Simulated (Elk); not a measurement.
**Eu under changes of volume**

One of the cells (48.859 Å³/atom); the others are scaled copies at fixed shape and fractional positions:

```
Eu
1.0
    -2.30300    2.30300    2.30300
     2.30300   -2.30300    2.30300
     2.30300    2.30300   -2.30300
Eu
1
Cartesian
  0.0000 0.0000 0.0000
```

* Program: Elk 11.2.3 (patched build)
* Functional: PBE
* Potentials or basis: APW+lo converged
* rgkmax: 10
* k mesh: 8 × 8 × 8
* Occupations: fermi-dirac, width 0.05 eV
* Spin: collinear spin, ferromagnetic start
* Seed fields in the spheres: [7.0] a.u.

| volume (Å³/atom) | energy over the lowest point (meV/atom) | moment (μB per cell) |
| --- | --- | --- |
| 45.927 | 0.00 | 7.38 |
| 46.904 | 7.56 | 7.40 |
| 47.882 | ? | ? |
| 48.859 | 25.55 | 7.42 |
| 49.836 | 36.14 | 7.42 |
| 50.813 | 47.55 | 7.43 |
| 51.790 | 60.00 | 7.43 |

What does the run at 47.882 Å³/atom give?

Energy over the lowest point 16.00 meV/atom; moment 7.41 μB per cell.

Worked out: A Birch-Murnaghan fit of order 3 (a polynomial in V^(-2/3)) to the other rows has no minimum within the range. It gives 16.08 meV/atom at 47.882 Å³/atom, against the run's 16.00. A parabola through the other rows of the moment, of slope 0.0109 μB per Å³/atom there, gives 7.41 μB, against the run's 7.41.

Energies are extrapolated to zero smearing.

Caveats: no other magnetic states were tried.

Cost: 7 timed runs behind this (PBE equation of state) needed 37 to 40 s of wall time each (median 40 s), on 4 threads of Arm Neoverse V1. Launch command: `OMP_NUM_THREADS=4 elk`. The hosts were shared, so the times are rough.
